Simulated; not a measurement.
A surface is cut from this relaxed crystal of CaAl2Ge2:

Space group P-3m1 (No. 164). a = 4.205 Å, b = 4.205 Å, c = 7.160 Å, α = 90.00°, β = 90.00°, γ = 120.00°
```
atom site symmetry x y z
  Ca    1a      -3m.  0.0000  0.0000  0.0000
  Al    2d       3m.  0.3333  0.6667  0.6284
  Ge    2d       3m.  0.3333  0.6667  0.2590
```

Miller indices refer to the conventional cell of P-3m1 (No. 164), a = 4.205 Å, b = 4.205 Å, c = 7.160 Å, α = 90.00°, β = 90.00°, γ = 120.00°.

The (001) slab of 6 planes, 7.2 Å thick with 15 Å of vacuum as cut; outer planes Ca (top) and Ca (bottom).

Method: DFT PBE, scalar-relativistic, plane waves, PAW. Settings: cutoff 420 eV, Γ-centred mesh 9×9×1 on the computed 6-atom cell, Gaussian smearing of 0.10 eV; no spin polarisation. A dipole correction removes the field between periodic images along c.

The slab isn't stoichiometric (CaAlGe), so its surface energy depends on the chemical potentials; it is given with the excess atoms taken from the element's standard state, a limit at which the compound may itself be unstable, so the figure can be too low.

Results for the relaxed slab:

| Item | Value |
| --- | --- |
| Surface energy with the excess atoms taken from the elements | 0.58 J/m² |
| Work function | 3.25 eV |

Relaxation lowers the energy by 0.016 J/m² a face; the largest move is 0.108 Å.

| plane (bottom to top) | atoms | spacing to next, bulk (Å) | relaxed (Å) | change (%) |
| --- | --- | --- | --- | --- |
| 1 | Ca | 1.854 | 1.754 | -5.4 |
| 2 | Ge | 0.807 | 0.783 | -2.9 |
| 3 | Al | 1.838 | 1.869 | +1.7 |
| 4 | Al | 0.807 | 0.783 | -2.9 |
| 5 | Ge | 1.854 | 1.754 | -5.4 |
| 6 | Ca |  |  |  |

In some of the runs charge leaks into the vacuum, so their work functions can be off.

Timing: 7 of the runs behind this took 1.4 to 63 s of wall time each (median 5.5 s), on one thread of Intel Xeon Platinum 8488C (Sapphire Rapids), where recorded. Among them: PBE single point (2 runs, 5 to 6 atoms), 5.5 to 15 s each; PBE cell relaxation (5 atoms), 52 s; PBE relaxation (6 atoms), 63 s. The times give a sense of scale, and aren't a controlled comparison. Some hosts were shared, so the times are rough. The program was a development build.
